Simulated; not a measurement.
## HfMg3: what symmetry allows forces and stress to be

```yaml
crystal:
  lattice:
    - [2.92903, 0.00000, 0.00000]
    - [0.00000, 4.94377, 0.00000]
    - [0.00000, 0.00000, 5.70498]
  atoms:
    - { symbol: Mg, position: [0.00000, 0.00000, 0.65357] }
    - { symbol: Mg, position: [0.00000, 0.50000, 0.38783] }
    - { symbol: Mg, position: [0.50000, 0.50000, 0.78438] }
    - { symbol: Hf, position: [0.50000, 0.00000, 0.17422] }
```

All numbers below come from an electronic-structure code, DFT PBE, scalar-relativistic, plane waves, PAW.

Cutoff 420 eV; k points 14×8×8 on the computed 4-atom cell (Γ-centred); Gaussian smearing, width 0.10 eV; no spin polarisation.

This distorted cell has space group Pmm2, with 4 operations.

Question: Without a calculation: in which directions can each atom feel a force?

Answer: A force must be left unchanged by every operation that keeps its atom in place, so it lies in the space that those operations leave fixed. Atoms that the group maps onto each other feel forces of one size.
```tsv
atom	site symmetry	operations at the site	equivalent to atom	allowed force (Cartesian)
Mg1	mm2	4	1	along (0.00, 0.00, 1.00)
Mg2	mm2	4	2	along (0.00, 0.00, 1.00)
Mg3	mm2	4	3	along (0.00, 0.00, 1.00)
Hf4	mm2	4	4	along (0.00, 0.00, 1.00)
```

That leaves 4 independent force components of 12, tied by 1 condition that the forces sum to zero, so 3 remain. A relaxation in this cell that keeps the symmetry moves the atoms in these directions alone.

Question: And the stress tensor?

Answer: It must be invariant under the point group, which leaves 3 independent components: yz, xz, xy vanish.

Question: Do the computed values obey this?

Answer: Yes. Forces (eV/Å):
```
Mg1  0.000  0.000  0.436
Mg2  0.000  0.000 -1.864
Mg3  0.000  0.000  2.053
Hf4  0.000  0.000 -0.626
```

Stress (GPa, compression positive, xx yy zz yz xz xy): 7.49 3.44 7.38 0.00 0.00 0.00. The program imposes the same operations on density, forces and stress, so this confirms the analysis and is no independent test of the calculation.

Spin–orbit coupling is left out, which can shift energies with elements as heavy as these.

Run time: the PBE single point behind this (4 atoms in its input) took 37 s of wall time on one thread (processor not recorded). The program was a development build.
